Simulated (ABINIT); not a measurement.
Wanted: the native input for an ABINIT 10.8.3 (patched build) run.

| Item | Value |
| --- | --- |
| Task | single point |
| Functional | LDA |
| Potentials or basis | JTH PAW PBE v2.0 |
| Cutoff | 626 eV |
| k mesh | 10 × 10 × 6 |
| Occupations | fermi-dirac, width 0.05 eV |
| Spin | no spin polarisation |
| Fine-grid cutoff | 1224.51 eV |

The system is Ta2C.

```
CELL_PARAMETERS angstrom
3.10590 0.00000 0.00000
-1.55295 2.68979 0.00000
0.00000 0.00000 4.94640
ATOMIC_POSITIONS crystal
Ta 0.66667 0.33333 0.74799
Ta 0.33333 0.66667 0.25201
C 0.00000 0.00000 0.00000
```

The input as run:

run.abi

```
# Pseudopotentials
pp_dirpath "./"
pseudos "Ta.GGA_PBE-JTH.xml, C.GGA_PBE-JTH.xml"

# Structure
acell 3*1.0 Angstrom
rprim
     3.1059000000     0.0000000000     0.0000000000
    -1.5529500000     2.6897883016     0.0000000000
     0.0000000000     0.0000000000     4.9464000000
ntypat 2
znucl 73 6
natom 3
typat 1 1 2
xred
     0.6666666667     0.3333333333     0.7479900000
     0.3333333333     0.6666666667     0.2520100000
     0.0000000000     0.0000000000     0.0000000000

# Plane-wave basis
ecut 23.0
pawecutdg 45.0

# k points
kptopt 1
ngkpt 10 10 6
nshiftk 1
shiftk 0.0 0.0 0.0

# Exchange and correlation
ixc 7

# Bands and occupations
nband 19
occopt 3
tsmear 0.05 eV

# SCF cycle
nstep 100
tolvrs 1.0e-9

# Output
iomode 3
prtwf 0
prteig 0
prtebands 0
enunit 1
prtden 1
prtvha 1
prtvclmb 1
prtpot 1
```

Potentials or basis: JTH PAW PBE v2.0.

Launch:

```console
$ abinit run.abi > log 2>&1
```

Results of the run:

```json
{
 "Pressure": "-8.3 GPa",
 "Largest force": "0.110 eV/Å",
 "Band gap on the k mesh": "none (metal or under the smearing width)",
 "Valence electrons inside the program's atomic spheres": "Ta 10.66; C 2.51"
}
```

Caveat: the PAW data sets were made with another functional, which shifts forces and pressure a little.

Run time: 85 s on 1 thread of Arm Neoverse V1, with other jobs on the host, peak memory 0.15 GiB.
